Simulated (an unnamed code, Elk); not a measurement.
## Deep levels in KF

```
K F
1.0
     0.00000    2.67350    2.67350
     2.67350    0.00000    2.67350
     2.67350    2.67350    0.00000
K F
1 1
Direct
  0.00000 0.00000 0.00000
  0.50000 0.50000 0.50000
```

Atoms are numbered in the order listed.

The cell is COD entry 9008652, as deposited and not checked against the literature; nothing was relaxed.

Theory: DFT, PBE, all-electron APW+lo, Dirac cores, scalar-relativistic bands (Elk 11.2.3 with local patches).

The runs use a Γ-centred 9×9×9 k mesh, Fermi–Dirac smearing of 0.0136 eV, R·Kmax = 8 on the mean sphere radius, lmax = 10, no spin polarisation; local orbitals for empty d or f shells were added to the species files; the unnamed code's LAPW agrees with Elk's plain run of this crystal within 0.15 eV in the gap (where the two part, Elk's levels and gaps are left out).

Levels are Kohn–Sham eigenvalues in eV below the valence-band top. Cores are solved by the Dirac equation on point nuclei, without Breit or QED terms; the bands are scalar-relativistic. These are initial-state values: measured binding energies are usually larger (except deep s levels of the heaviest atoms), while splittings and shifts carry over better.

K1 (sphere radius 2.40 bohr, 17.62 e inside): 1s 3512.4, 2s 343.91, 2p1/2 272.55, 2p3/2 269.66

Task: List the core levels of F2.

Result: 1s 650.47.

Wall times with 2 atoms in the input: unnamed code, 9.8 s on one thread of Arm Neoverse V1. The times give a sense of scale. The hosts were shared, and the unnamed code was a development build.
